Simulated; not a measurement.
**Mn₂As, several self-consistent solutions**

```
CELL_PARAMETERS angstrom
3.76900 0.00000 0.00000
0.00000 3.76900 0.00000
0.00000 0.00000 6.27800
ATOMIC_POSITIONS crystal
Mn 0.00000 0.00000 0.00000
Mn 0.50000 0.50000 0.00000
Mn 0.50000 0.00000 0.67000
Mn 0.00000 0.50000 0.33000
As 0.50000 0.00000 0.26500
As 0.00000 0.50000 0.73500
```

Method: PBE, PAW datasets, plane waves to 420 eV, 8×8×5 Γ-centred mesh, fermi-dirac occupations of width 0.050 eV. The atoms are fixed and numbered as listed; spin is collinear, without spin-orbit coupling.

The cycle has several fixed points for this cell. Moments (μB):

```
state    Mn1    Mn2   Mn3    Mn4  other atoms together  size of the net moment a cell
    A   0.00   0.00  0.00   0.00                  0.00                           0.00
    B   2.06   2.06  3.40  -3.44                 -0.10                           4.07
    C   2.19  -2.19  3.36  -3.36                  0.00                           0.00
    D  -2.19  -2.19  3.44   3.44                  0.03                           2.69
    E   2.21  -2.43  3.45   3.45                 -0.04                           6.92
```

Site moments are taken in small spheres that don't touch (radius about 0.4 of the atom's shortest bond), so those of the magnetic atoms read low, and they needn't add up to the net moment. State A was run without spin polarisation.

Problem. Rank the states by energy at zero smearing.

Solution. State D (antiparallel, not compensated) is lowest; B (antiparallel, not compensated) lies 18.8 meV above it, C (antiparallel, compensated) lies 54 meV above it, E (antiparallel, not compensated) lies 82 meV above it, A (without moments) lies 396 meV above it, all counted an atom of the cell.

Problem. How much does the cell gain by forming moments?

Solution. 396 meV an atom of the cell, or 595 meV for each Mn atom, against state A, which has none. In a metal like this the level decides whether moments form at all, so this is no ordering energy.

Of 5 runs begun from atoms with typed moments, each in a different pattern, 2 ended in state D: one start isn't enough to call a state the ground state.

The cell is that of a Crystallography Open Database entry, unchanged.

Caveats: only orders that fit this cell and collinear spins were tried, so the true order may need a larger cell or canted moments; atoms and cell are not relaxed, and each state would relax in its own way; the k mesh is coarse, so differences of a few meV are uncertain where a state is a metal; at this level the entry's cell stands at -6 GPa (positive in compression); one start a pattern, so a lower state of the same pattern may exist; some starts left their typed order on the way.
